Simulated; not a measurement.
**Cd: energies, forces and stress near the listed structure**

How do energy, forces, pressure and gap of Cd change under further strains and shifts, swapped elements, other functionals? Each case is one self-consistent run.

Computed with an electronic-structure code (DFT PBE, scalar-relativistic, plane waves, PAW, unless a step's input says otherwise).

## (1) The starting structure

Symmetry: R-3m, No. 166, trigonal system. Conventional cell: a = 3.216 Å, b = 3.216 Å, c = 7.348 Å, α = 90.00°, β = 90.00°, γ = 120.00°. Cd (site symmetry -3m) has 12 Cd at 3.07 to 3.22 Å as nearest neighbours.

As a file:

```xyz
1
Lattice="1.6080 0.9284 2.4493 -1.6080 0.9284 2.4493 0.0000 -1.8568 2.4493" Properties=species:S:1:pos:R:3 pbc="T T T"
Cd    0.0000    0.0000    0.0000
```

The structure comes from the Materials Project (structure only).

## (2) A distortion of lower symmetry

Against the listed cell: strain xx, yy, zz, yz, xz, xy = -5.7, -1.5, +5.4, +0.5, +0.9, -3.6 %.

The input, input.yaml:

```yaml
crystal:
  lattice:
    - [1.5059527548, 0.8694546352, 2.602223003]
    - [-1.5278836848, 0.9862618727, 2.5723458213]
    - [0.0901925701, -1.8163319664, 2.5723558034]
  atoms:
    - { symbol: Cd, position: [0.0, 0.0, 0.0] }
basis:
  ecutwfc: 420
kpoints:
  mp_grid: { grid: [18, 18, 18] }
hamiltonian:
  xc: pbe
scf:
  occupations: { method: gaussian, width: 0.1 }
output:
  forces: true
  stress: true
  eigenvalues: true
```

Run with:

```bash
$ dft run input.yaml --threads 1 --pin off --max-ram 1331MiB --backend cpu --events-out ev --progress --plain --runs-dir out
```

Output, shortened:

```text
Warning: 2 symmetry operations that the atoms keep within the bar at which the run's group was sought (crystal.symmetry.tolerance 1.0e-5, or twice it) were not taken beside the 2 unitary ones that the detection took (of a slab, those that keep its plane). If the more symmetric cell is [...]
Warning: RAYON_NUM_THREADS=1 ignored (pool sized by the plan → 1); use --threads N
[...]
Pseudopotentials: kind: paw
Pseudopotential: Cd, paw, valence charge 20, recommended cutoff 420 eV (normal), Cd.paw
Functional definition: PBE
[...]
Crystal: 1 atoms, lattice volume = 21.466 Å³
Basis set: ecut = 420 eV, 413 PW (Γ), exchange–correlation on 48×48×48 points (8 copies of the dense FFT grid, shifted against one another)
Bands: 14, of which v1, the nominal top of the filled ones, is band 10 counted from 1 (9 counted from 0)
Symmetry: 2 space group operations
k-points: 2920 of 5832
[...]
SCF iter   1: F=—  HF=-8254.429262 eV  |F-HF|=—  |Δ(HF+E_count)|=         —  Δρ=5.42e-4  dr2=3.49e-5  ethr=1.77e-3  ⟨swp⟩=5.2  Hψ=207799  notcnv=0
[...]
SCF iter   6: F=-8254.429434 eV  HF=-8254.429434 eV  |F-HF|=0.00e0  |Δ(HF+E_count)|=  3.40e-10  Δρ=4.75e-7  dr2=3.48e-11  ethr=1.79e-12  ⟨swp⟩=1.1  Hψ=120062  notcnv=0
[...]
SCF converged after 6 iterations
Free energy (F): -8254.429434 eV
[...]
E sigma→0 (E₀):  -8254.428557 eV
Entropy (-TS):   -0.001754 eV (-1.754 meV/atom)
Fermi energy:    14.760973 eV
[...]
--- Forces (eV/Å), atoms counted from 1 ---
  atom   1  Cd     0.00000000     0.00000000     0.00000000
[...]
--- Stress (GPa, compression-positive) ---
        3.543705       0.515284      -0.791514
        0.515284       2.948885      -0.456842
       -0.791514      -0.456842       3.320558
  P = ⅓ Tr σ = 3.2710 GPa (32.710 kbar)
--- Band table (eV; the first three rows and the last of 2920) ---
  k-point 0: bands = ["-88.2654", "-49.2989", "-49.2971", "-49.2923", "5.4416", "5.5134", "5.7193", "5.8703", "5.9687", "6.1365", "27.8106", "28.9581", "29.0431", "31.0520"]
[...]
```

Wall time 22 s (1 thread of an x86-64 CPU, shared host); peak memory 1.1 GiB.

## (3) Functional and cell changed: r2SCAN

The change: strain xx, yy, zz, yz, xz, xy = +1.2, +1.2, +1.2, +0.0, +0.0, +0.0 %.

The input, input.yaml:

```yaml
crystal:
  lattice:
    - [1.6280651947, 0.9399638785, 2.4798055311]
    - [-1.6280651947, 0.9399638785, 2.4798055311]
    - [0.0, -1.8799277569, 2.4798055311]
  atoms:
    - { symbol: Cd, position: [0.0, 0.0, 0.0] }
basis:
  ecutwfc: 500
kpoints:
  mp_grid: { grid: [18, 18, 18] }
hamiltonian:
  xc: r2scan
scf:
  occupations: { method: gaussian, width: 0.1 }
output:
  forces: true
  stress: true
  eigenvalues: true
```

Run with:

```bash
$ dft run input.yaml --threads 1 --pin off --max-ram 1331MiB --backend cpu --events-out ev --progress --plain --runs-dir out
```

Output, shortened:

```text
Warning: RAYON_NUM_THREADS=1 ignored (pool sized by the plan → 1); use --threads N
[...]
[... 1 set-up line as earlier in the session ...]
Pseudopotential: Cd, paw, valence charge 20, recommended cutoff 500 eV (meta_gga), Cd.paw
Functional definition: r2SCAN
[...]
Crystal: 1 atoms, lattice volume = 22.769 Å³
Basis set: ecut = 500 eV, 585 PW (Γ), exchange–correlation on 96×96×96 points (64 copies of the dense FFT grid, shifted against one another)
Bands: 14, of which v1, the nominal top of the filled ones, is band 10 counted from 1 (9 counted from 0)
Symmetry: 12 space group operations
Space group: R-3m (ITA 166), of the structure as read, at distance tolerance 2.8e-5 Å
k-points: 580 of 5832
[...]
SCF iter   1: F=—  HF=-8268.150159 eV  |F-HF|=—  |Δ(HF+E_count)|=         —  Δρ=5.99e-3  dr2=4.40e-3  dr2_τ=5.78e-3  ethr=1.77e-3  ⟨swp⟩=5.0  Hψ=41272  notcnv=0
[...]
SCF iter   6: F=-8268.152990 eV  HF=-8268.152990 eV  |F-HF|=7.49e-9  |Δ(HF+E_count)|=   2.48e-8  Δρ=8.38e-6  dr2=1.12e-8  dr2_τ=3.45e-10  ethr=1.46e-10  ⟨swp⟩=2.1  Hψ=28552  notcnv=0
[...]
SCF converged after 6 iterations
Free energy (F): -8268.152990 eV
[...]
E sigma→0 (E₀):  -8268.152114 eV
Entropy (-TS):   -0.001751 eV (-1.751 meV/atom)
Fermi energy:    13.612564 eV
[...]
--- Forces (eV/Å), atoms counted from 1 ---
  atom   1  Cd    -0.00000000     0.00000000     0.00000000
[...]
--- Stress (GPa, compression-positive) ---
       -1.842760       0.000000       0.000000
        0.000000      -1.842760      -0.000000
        0.000000      -0.000000      -2.635850
  P = ⅓ Tr σ = -2.1071 GPa (-21.071 kbar)
--- Band table (eV; the first three rows and the last of 580) ---
  k-point 0: bands = ["-92.2939", "-52.4156", "-52.4156", "-52.4050", "4.0192", "4.0192", "4.2331", "4.5458", "4.5458", "4.8245", "26.8408", "27.8425", "27.8425", "30.5923"]
[...]
```

It took 8.8 s on 1 thread of an x86-64 CPU, shared host; peak memory 0.58 GiB.

## (4) A distortion of lower symmetry

What differs from the listed cell: strain xx, yy, zz, yz, xz, xy = +2.3, +2.2, +8.2, +0.0, +0.0, +0.0 %.

The input, input.yaml:

```yaml
crystal:
  lattice:
    - [1.6453515081, 0.9496191515, 2.6515940245]
    - [-1.6453515081, 0.9496191515, 2.6515940245]
    - [0.0, -1.8957848077, 2.650284986]
  atoms:
    - { symbol: Cd, position: [0.0, 0.0, 0.0] }
basis:
  ecutwfc: 420
kpoints:
  mp_grid: { grid: [14, 14, 14] }
hamiltonian:
  xc: pbe
scf:
  occupations: { method: gaussian, width: 0.1 }
output:
  forces: true
  stress: true
  eigenvalues: true
  populations: true
```

Run with:

```bash
$ dft run input.yaml --threads 1 --pin off --max-ram 1331MiB --backend cpu --events-out ev --progress --plain --runs-dir out
```

Output, shortened:

```text
Warning: RAYON_NUM_THREADS=1 ignored (pool sized by the plan → 1); use --threads N
[...]
[... 3 set-up lines as earlier in the session ...]
[...]
Crystal: 1 atoms, lattice volume = 24.824 Å³
Basis set: ecut = 420 eV, 525 PW (Γ), exchange–correlation on 48×48×48 points (8 copies of the dense FFT grid, shifted against one another)
Bands: 14, of which v1, the nominal top of the filled ones, is band 10 counted from 1 (9 counted from 0)
Symmetry: 4 space group operations
Space group: C2/m (ITA 12), of the structure as read, at distance tolerance 2.9e-5 Å
k-points: 744 of 2744
[...]
SCF iter   1: F=—  HF=-8254.431713 eV  |F-HF|=—  |Δ(HF+E_count)|=         —  Δρ=5.10e-4  dr2=4.63e-5  ethr=1.77e-3  ⟨swp⟩=5.4  Hψ=53033  notcnv=0
[...]
SCF iter   6: F=-8254.431913 eV  HF=-8254.431913 eV  |F-HF|=1.25e-9  |Δ(HF+E_count)|=   1.13e-8  Δρ=2.37e-6  dr2=1.32e-9  ethr=1.60e-10  ⟨swp⟩=2.1  Hψ=34937  notcnv=0
[...]
SCF converged after 6 iterations
Free energy (F): -8254.431913 eV
[...]
E sigma→0 (E₀):  -8254.431454 eV
Entropy (-TS):   -0.000919 eV (-0.919 meV/atom)
Fermi energy:    12.136385 eV
[...]
--- Forces (eV/Å), atoms counted from 1 ---
  atom   1  Cd     0.00000000     0.00000000    -0.00000000
[...]
--- Stress (GPa, compression-positive) ---
       -3.145140      -0.000000       0.000000
       -0.000000      -3.078717      -0.022777
        0.000000      -0.022777      -2.501784
  P = ⅓ Tr σ = -2.9085 GPa (-29.085 kbar)
--- Band table (eV; the first three rows and the last of 744) ---
  k-point 0: bands = ["-90.5860", "-51.6287", "-51.6286", "-51.6270", "3.3299", "3.3332", "3.3614", "3.6833", "3.6837", "4.2897", "25.0124", "25.5306", "25.5757", "25.9750"]
[...]
--- Löwdin populations: 1 site ---
  site symbol       q [e]
     0     Cd     19.5565
  spilling = 0.022174 (of n_electrons = 20.000000)
```

Wall time 7.7 s (1 thread of an x86-64 CPU, shared host); peak memory 0.53 GiB.

Per atom:

```csv
atom,Löwdin electrons
Cd1,19.56
```

The Löwdin counts miss 0.44 of the 20 electrons, which the atomic orbitals do not span, so they are no charges.

## (5) A run with other settings

Changes to input.yaml since step 4:

```diff
@@ -8,3 +8,3 @@
 basis:
-  ecutwfc: 420
+  ecutwfc: "30 meV"
 kpoints:
@@ -15,6 +15,6 @@
   occupations: { method: gaussian, width: 0.1 }
+  max_iter: 60
 output:
   forces: true
+  eigenvalues: true
   stress: true
-  eigenvalues: true
-  populations: true
```

Run with:

```bash
$ dft run input.yaml --threads 1 --pin off --max-ram 1331MiB --backend cpu --events-out ev --progress --plain --runs-dir out
```

Output:

```text
Error: inconsistent input (basis.ecutwfc, kpoints): the smallest per-k basis holds n_pw = 0 plane waves (k-point 1, counted from 0 among those solved) but the deck needs at least 11 band(s) per channel, and no run solves more bands than the smallest per-k basis has plane waves; raise basis.ecutwfc until the smallest per-k basis, which caps the automatic band count, holds at least 11 plane waves
```

It took 0.04 s on 1 thread, shared host; peak memory 0.09 GiB.

## (6) Why it ended so

Nothing was computed: the input was turned down at the start. Its message: «inconsistent input (basis.ecutwfc, kpoints): the smallest per-k basis holds n_pw = 0 plane waves (k-point 1, counted from 0 among those solved) but the deck needs at least 11 band(s) per channel ...»

In the input, basis.ecutwfc is 30 meV. The trouble is the unit typed with the number. At this value the smallest basis holds 0 plane waves, fewer than the 11 bands to be solved.

Fix: set basis.ecutwfc to 420.

## (7) Functional and cell changed: r2SCAN

The change: strain xx, yy, zz, yz, xz, xy = +1.6, +1.6, +1.6, +0.0, +0.0, +0.0 %.

The input, input.yaml:

```yaml
crystal:
  lattice:
    - [1.6332752092, 0.9429718817, 2.4877412223]
    - [-1.6332752092, 0.9429718817, 2.4877412223]
    - [0.0, -1.8859437634, 2.4877412223]
  atoms:
    - { symbol: Cd, position: [0.0, 0.0, 0.0] }
basis:
  ecutwfc: 500
kpoints:
  mp_grid: { grid: [18, 18, 18] }
hamiltonian:
  xc: r2scan
scf:
  occupations: { method: gaussian, width: 0.1 }
output:
  forces: true
  stress: true
  eigenvalues: true
  populations: true
```

Run with:

```bash
$ dft run input.yaml --threads 1 --pin off --max-ram 1331MiB --backend cpu --events-out ev --progress --plain --runs-dir out
```

Output, shortened:

```text
Warning: RAYON_NUM_THREADS=1 ignored (pool sized by the plan → 1); use --threads N
[...]
[... 3 set-up lines as earlier in the session ...]
[...]
Crystal: 1 atoms, lattice volume = 22.989 Å³
Basis set: ecut = 500 eV, 585 PW (Γ), exchange–correlation on 96×96×96 points (64 copies of the dense FFT grid, shifted against one another)
Bands: 14, of which v1, the nominal top of the filled ones, is band 10 counted from 1 (9 counted from 0)
[... 2 set-up lines as earlier in the session ...]
k-points: 580 of 5832
[...]
SCF iter   1: F=—  HF=-8268.147009 eV  |F-HF|=—  |Δ(HF+E_count)|=         —  Δρ=5.96e-3  dr2=4.39e-3  dr2_τ=5.73e-3  ethr=1.77e-3  ⟨swp⟩=5.1  Hψ=41247  notcnv=0
[...]
SCF iter   6: F=-8268.149849 eV  HF=-8268.149849 eV  |F-HF|=1.02e-9  |Δ(HF+E_count)|=   2.24e-8  Δρ=3.79e-6  dr2=2.55e-9  dr2_τ=6.47e-11  ethr=3.21e-11  ⟨swp⟩=2.1  Hψ=27907  notcnv=0
[...]
SCF converged after 6 iterations
Free energy (F): -8268.149849 eV
[...]
E sigma→0 (E₀):  -8268.148970 eV
Entropy (-TS):   -0.001757 eV (-1.757 meV/atom)
Fermi energy:    13.443115 eV
[...]
--- Forces (eV/Å), atoms counted from 1 ---
  atom   1  Cd     0.00000000     0.00000000    -0.00000000
[...]
--- Stress (GPa, compression-positive) ---
       -2.208202      -0.000000       0.000000
       -0.000000      -2.208202      -0.000000
        0.000000      -0.000000      -3.024221
  P = ⅓ Tr σ = -2.4802 GPa (-24.802 kbar)
--- Band table (eV; the first three rows and the last of 580) ---
  k-point 0: bands = ["-92.4476", "-52.5702", "-52.5702", "-52.5597", "3.8732", "3.8732", "4.0840", "4.3888", "4.3888", "4.7228", "26.6411", "27.5866", "27.5866", "30.3304"]
[...]
--- Löwdin populations: 1 site ---
  site symbol       q [e]
     0     Cd     19.5140
  spilling = 0.024298 (of n_electrons = 20.000000)
```

It took 10 s on 1 thread of an x86-64 CPU, shared host; peak memory 0.57 GiB.

By site:

```csv
atom,Löwdin electrons
Cd1,19.51
```

The Löwdin counts miss 0.49 of the 20 electrons, which the atomic orbitals do not span, so they are no charges.

(Continued in part 2 of 2.)
